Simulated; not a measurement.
# Property card for HfV$_{2}$

Level of theory: DFT PBE, scalar-relativistic, plane waves, PAW.

Plane waves to 420 eV, a k mesh through Γ of 8×8×8 on the computed 6-atom cell and Gaussian smearing (0.10 eV); no spin polarisation.

The structure is relaxed at this level of theory with its symmetry kept. Whether it is the stable form of this composition wasn't checked.

```cif
data_structure
_symmetry_space_group_name_H-M 'Fd-3m:1'
_symmetry_Int_Tables_number 227
_cell_length_a 7.3183
_cell_length_b 7.3183
_cell_length_c 7.3183
_cell_angle_alpha 90.000
_cell_angle_beta 90.000
_cell_angle_gamma 90.000
_cell_volume 391.95
loop_
_atom_site_label
_atom_site_type_symbol
_atom_site_symmetry_multiplicity
_atom_site_Wyckoff_symbol
_atom_site_fract_x
_atom_site_fract_y
_atom_site_fract_z
_atom_site_occupancy
Hf1 Hf 8 b 0.00000 0.00000 0.50000 1
V1 V 16 c 0.12500 0.12500 0.12500 1
```

| Quantity | Value |
| --- | --- |
| Space group | Fd-3m (No. 227) |
| Volume per atom | 16.33 Å³ |
| Formation energy from the elements' standard states (uncorrected) | +0.037 eV/atom |
| Kohn–Sham band gap | none (metal) |
| Density of states at the Fermi level | 12.93 states/eV per cell |
| Löwdin character within 0.5 eV of the Fermi level | V 3d 60 %, Hf 5d 28 %, unprojected 6 % |
| Bulk modulus | 144 GPa |
| Its pressure derivative | 4.0 |
| Bader charges (e) | Hf (2 in the cell) 0.75, V (4 in the cell) -0.37 |

Spin-orbit coupling is left out, which matters for the bands of heavy elements. Spin polarisation was left out, and a magnetic state may lie lower.

A ferromagnetic start lost its moments in a first run, so spin was left out; other magnetic orders weren't tried.

Cost: 9 runs of about 6.9 core-minutes in all, on Arm Neoverse V1 (shared hosts).